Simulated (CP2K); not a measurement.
Runs of CP2K 2026.2 on NbRh. The structure is tetragonal, space group P4/mmm (No. 123). Conventional cell: a = 2.842 Å, b = 2.842 Å, c = 3.809 Å, α = 90.00°, β = 90.00°, γ = 90.00°. Rh (site symmetry 4/mmm) has 8 Nb at 2.77 Å and 4 Rh at 2.84 Å as nearest neighbours. Nb (site symmetry 4/mmm) has 8 Rh at 2.77 Å and 4 Nb at 2.84 Å as nearest neighbours. 

```tsv
task	level	potentials or basis	cell	smearing	EPS_DEFAULT	NGRIDS	CUTOFF of the grids	points a segment of the path (NPOINTS)	bands added on the path	gap on the mesh (eV)	pressure (GPa)
single point	PBE	POTENTIAL_UZH Rh GTH-PBE-q17, Nb GTH-PBE-q13; TZVP-MOLOPT-PBE-GTH basis	atoms moved at random, drawn with an rms of 0.05 Å	fermi-dirac 0.05 eV	1.0E-10	4	450 Ry	-	-	none	9.8
band structure	r2SCAN	POTENTIAL_UZH Rh GTH-SCAN-q17, Nb GTH-SCAN-q13; TZVP-MOLOPT-SCAN-GTH basis	as given	fermi-dirac 0.0259 eV	1.0E-10	5	675 Ry	10	4	none	9.4
single point	PBE	POTENTIAL_UZH Rh GTH-PBE-q17, Nb GTH-PBE-q13; TZVP-MOLOPT-PBE-GTH basis	as given	fermi-dirac 0.05 eV	1.0E-10	4	450 Ry	-	-	none	9.1
band structure	LDA	GTH_POTENTIALS Rh GTH-PADE-q17, Nb GTH-PADE-q13; TZVP-MOLOPT-PBE-GTH basis	as given	fermi-dirac 0.0259 eV	1.0E-9	5	450 Ry	6	2	none	(a)
band structure	PBEsol	POTENTIAL_UZH Rh GTH-PBE-q17, Nb GTH-PBE-q13; TZVP-MOLOPT-PBE-GTH basis	as given	fermi-dirac 0.0259 eV	1.0E-9	4	450 Ry	8	4	none	1.3
```

Alike in all rows: no spin polarisation; k mesh 9 × 9 × 7.

Problem. Fill in the values left out.

Solution. (a) -5.8.

Caveats: the basis of atomic orbitals isn't converged, which shifts pressures, moduli and gaps; the potentials were made for another functional, which shifts forces and pressure (some runs).

A k mesh can miss the band edges, and the runs leave out spin-orbit coupling on Nb, Rh.

A gap of «none» marks a metal or a gap under the smearing width.

Wall-clock times with 2 atoms in the input: PBEsol band structure, 88 s; LDA band structure, 95 s; PBE single point (2 runs), 1.8 to 2.4 min each; r2SCAN band structure, 4 min. They ran on one thread of Arm Neoverse V2 or Intel Xeon Platinum 8488C (Sapphire Rapids). Launch command of the longest: `OMP_NUM_THREADS=1 cp2k.psmp -i nbrh_bands.inp -o nbrh_bands.out`. This isn't a like-for-like benchmark. The hosts were shared with other jobs, which can slow a run.
